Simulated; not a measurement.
The system is NaNiO2.

```
Ni Na O
1.0
     2.66500   -1.43000    0.00000
     2.66500    1.43000    0.00000
    -1.95766    0.00000    5.23600
Ni Na O
1 1 2
Direct
  0.00000 0.00000 0.00000
  0.50000 0.50000 0.50000
  0.72200 0.72200 0.20500
  0.27800 0.27800 0.79500
```

Alike in all runs: program unnamed; functional PBE; potentials or basis built-in PAW; cutoff 420 eV (not typed: the program's choice for these potentials); k mesh 11 × 11 × 5; occupations fermi-dirac, width 0.05 eV.

Starts and where they ended:

```csv
start,free energy over the lowest (meV/atom),net moment (μB),site or absolute moments (μB),gap
no spin polarisation,46.9,-,-,none (metal or under the smearing width)
"collinear spin, random start of up to 0.09 μB",0.0,-1.00,Ni -0.74; Na -0.00; O -0.11,none (metal or under the smearing width)
"collinear spin, ferromagnetic start of up to 1 μB",0.0,1.00,Ni +0.74; Na +0.00; O +0.11,none (metal or under the smearing width)
```

Allowing spin polarisation gains 47 meV/atom. A still lower state may exist.

Caveats: semilocal functionals often make such compounds metallic where correlation or magnetic order opens a gap, which also shifts bond lengths; a cell with one magnetic atom can't hold antiferromagnetic order, which such compounds often take (some runs); an odd number of electrons without spin polarisation forces a metal (some runs); a magnetic or distorted state may lie lower (some runs).

Cost: 3 timed runs behind this (PBE single point; inputs of 4 atoms) took 4.2 to 13 s of wall time each, on 2 threads of Arm Neoverse V2. Launch command: `dft run input.yaml --threads 2 --pin off --max-ram 5632MiB --backend cpu --events-out ev --progress --plain --runs-dir out`. The hosts were shared with other jobs. The program was a development build.
